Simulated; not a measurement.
## NaVCdO4, one structure, two calculations

Cell: a computed structure from the Materials Project (it need not be an observed phase), taken as it stands.

Space group Cmcm (No. 63); a = 6.2166, b = 9.5151, c = 6.8748 Å.

| site | Wyckoff | site symmetry | x | y | z |
| --- | --- | --- | --- | --- | --- |
| Na | 4b | 2/m.. | 0.5000 | 0.0000 | 0.5000 |
| V | 4c | m2m | 0.5000 | 0.6398 | 0.2500 |
| Cd | 4c | m2m | 0.5000 | 0.3246 | 0.2500 |
| O7 | 8g | ..m | 0.7760 | 0.9707 | 0.7500 |
| O9 | 8f | m.. | 0.5000 | 0.2513 | 0.9557 |

One atom of each set is listed; the run and its k-mesh use a cell of 14 atoms with edges of 5.68, 5.68, 6.87 Å.

First run. The numbers come from a DFT calculation (PBE, plane waves and PAW, scalar-relativistic, 420 eV cutoff, Γ-centred 4×4×3 k-points, Fermi–Dirac smearing 0.02 eV).

| site | V_zz (10²¹ V/m²) | η |
| --- | --- | --- |
| Na | 0.19 | 0.16 |
| V | 0.84 | 0.92 |
| Cd | -13.92 | 0.68 |
| O7 | -2.49 | 0.57 |
| O9 | 5.02 | 0.56 |

Second run. The same atoms and settings, except that spin–orbit coupling is included (fully relativistic PAW files).

Problem. What does the second run give?

Solution. 

```json
{"site": "Na", "V_zz": "0.19", "η": "0.16", "change of V_zz": "0.00"}
{"site": "V", "V_zz": "0.84", "η": "0.92", "change of V_zz": "0.00"}
{"site": "Cd", "V_zz": "-13.80", "η": "0.68", "change of V_zz": "+0.12"}
{"site": "O7", "V_zz": "-2.50", "η": "0.57", "change of V_zz": "-0.01"}
{"site": "O9", "V_zz": "5.03", "η": "0.56", "change of V_zz": "+0.01"}
```

The largest change of V_zz is on Cd, from -13.92 to -13.80. In per cent, |V_zz| changes by 0 on V, -1 on Cd, 0 on O (all sites that start above 0.5).

The largest force is 0.8 eV/Å, so the atoms aren't at the calculated equilibrium and relaxing them would move these values.

Time and hardware: of two timed runs behind this (inputs of 14 atoms), the shorter needed 14 s of wall time and the longer 2.2 min, on one thread of AMD EPYC 7R13 (Zen 3). Launch command: `dft run input.yaml --threads 1 --pin off --max-ram 2560MiB --backend cpu --events-out ev --progress --plain --runs-dir out`. The hosts were shared, and the program was a development build.
